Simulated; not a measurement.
# GaP with sulfur replacing P — gradients around a point defect

Defect: sulfur replacing P, cell charge +1, 54 atoms; a supercell of GaP (zinc blende type, F-43m) built from a COD entry, with the ions relaxed around the defect (PBE).

Space group F-43m (No. 216); a = 16.3515 Å.

```
site  Wyckoff  site symmetry       x       y       z
 Ga1      16e            .3m  0.4135  0.0865  0.4135
 Ga3      24g           2.mm  0.7500  0.0840  0.7500
 Ga5      48h            ..m  0.7509  0.9168  0.5832
Ga14       4d           -43m  0.7500  0.7500  0.7500
Ga18      16e            .3m  0.0832  0.5832  0.9168
   S       4a           -43m  0.5000  0.0000  0.5000
 P29      48h            ..m  0.6669  0.9990  0.6669
 P32      16e            .3m  0.8332  0.8332  0.6668
 P36      16e            .3m  0.1665  0.6665  0.8335
 P42      24f           2.mm  0.0000  0.6664  0.0000
```

One atom of each set is listed; the run and its k-mesh use a cell of 54 atoms with edges of 11.56, 11.56, 11.56 Å.

Method: Kohn–Sham DFT, PBE, plane waves and PAW (field gradients read without the response of the frozen cores, which leaves them typically 4 to 6 % off), scalar-relativistic, 420 eV cutoff, Γ-centred 3×3×3 k-points, Fermi–Dirac smearing 0.01 eV, cell charge +1.

C_Q = eQV_zz/h, which is 24.18 MHz for Q = 1 b and V_zz = 10²¹ V/m²; η = (V_xx − V_yy)/V_zz.

Moments used: Q(33S) = -69.40 mb; Q(69Ga) = 171.0 mb. A dash for C_Q marks nuclei without such a moment.

**Question.** List the sites by distance from the defect with their parameters.

**Answer.** The run is not spin-polarised.

| site | atoms alike | distance (Å) | to the next image (Å) | V_zz (10²¹ V/m²) | η | C_Q (MHz) |
| --- | --- | --- | --- | --- | --- | --- |
| S | 1 | 0.00 | 11.56 | 0.00 | – | 0 |
| Ga1 | 4 | 2.45 | 9.67 | 9.78 | 0.00 | 40.4 |
| P29 | 12 | 3.86 | 7.70 | 0.96 | 0.31 | – |
| Ga5 | 12 | 4.53 | 8.06 | -0.58 | 0.87 | -2.38 |
| P42 | 6 | 5.46 | 8.62 | 0.13 | 0.91 | – |
| Ga3 | 6 | 5.94 | 5.94 | -0.82 | 0.95 | -3.39 |
| P32 | 4 | 6.68 | 6.68 | -0.12 | 0.00 | – |
| P36 | 4 | 6.68 | 6.68 | -0.17 | 0.00 | – |
| Ga14 | 1 | 7.08 | 7.08 | 0.00 | – | 0 |
| Ga18 | 4 | 7.08 | 7.08 | 0.12 | 0.00 | 0.477 |

In the pure host every site is cubic and has no gradient, so all of these come from the defect and its images.

The impurity has 4 Ga at 2.45 Å.

The defect repeats with the cell of 54 atoms, so it feels its images. Ga3, P32, P36, Ga14 and Ga18 lie about as near to a second image as to the first, so V_zz and η there (zeros too) aren't those beside a lone defect. The relaxation keeps the site symmetry -43m of the start, so the impurity can't leave its site; a start off the site could end lower. A uniform background compensates the cell's charge. Where η is near 1 the sign of V_zz means little.

The run behind this (54 atoms in its input) took 2.1 min of wall time on 4 threads of Intel Xeon Platinum 8488C (Sapphire Rapids), with a peak memory of 6.4 GiB. Command: `dft run input.yaml --threads 4 --pin off --max-ram 8192MiB --backend cpu --events-out ev --progress --plain --runs-dir out`. The machine was shared, and the program was a development build.
